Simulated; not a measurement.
## NaNbO3: reading a single point

```yaml
crystal:
  lattice:
    - [2.66473, 4.61544, 0.00000]
    - [-2.66473, 4.61544, 0.00000]
    - [0.00000, -3.07696, 5.19826]
  atoms:
    - { symbol: Na, position: [0.35700, 0.35700, 0.07100] }
    - { symbol: Na, position: [0.64300, 0.64300, 0.92900] }
    - { symbol: Nb, position: [0.14940, 0.14940, 0.44820] }
    - { symbol: Nb, position: [0.85060, 0.85060, 0.55180] }
    - { symbol: O, position: [0.54500, 0.98100, 0.71700] }
    - { symbol: O, position: [0.19100, 0.54500, 0.71700] }
    - { symbol: O, position: [0.98100, 0.19100, 0.71700] }
    - { symbol: O, position: [0.45500, 0.01900, 0.28300] }
    - { symbol: O, position: [0.80900, 0.45500, 0.28300] }
    - { symbol: O, position: [0.01900, 0.80900, 0.28300] }
```

Single point with r2SCAN, no spin polarisation. Cutoff 500 eV, PAW datasets, 6×6×6 Γ-centred k mesh, fermi-dirac filling (width 0.1 eV).

Problem. What is the character of the valence top and the conduction bottom?

Solution. Within 0.7 eV of the edges, the states project mainly on O p (95 %) below the gap and on Nb d (76 %) and O p (20 %) above it.

Problem. Metal or insulator? Give the gap.

Solution. The gap is 4.28 eV, indirect (the least direct gap found is 4.32 eV). A semilocal functional usually gives too small a gap.

Problem. What is the formation energy?

Solution. -2.71 eV an atom against the elements' usual phases (free molecules for gases, crystals otherwise, with no correction for O₂ or N₂), so it is bound against them; other compounds may still compete. Relaxing would lower it.

Problem. Which atom feels the largest force, and which way?

Solution. The largest is on O9 (and as large on other atoms): 1.35 eV/Å, components (1.16, -0.58, 0.38). It makes 17° with the line to a nearest neighbour, Nb3 at 1.95 Å, pointing towards it.

Origin: a database entry at a rescaled volume.

Time and hardware: the run behind this (10 atoms in its input) took 2.3 min of wall time on one thread (processor not recorded). The program was a development build.
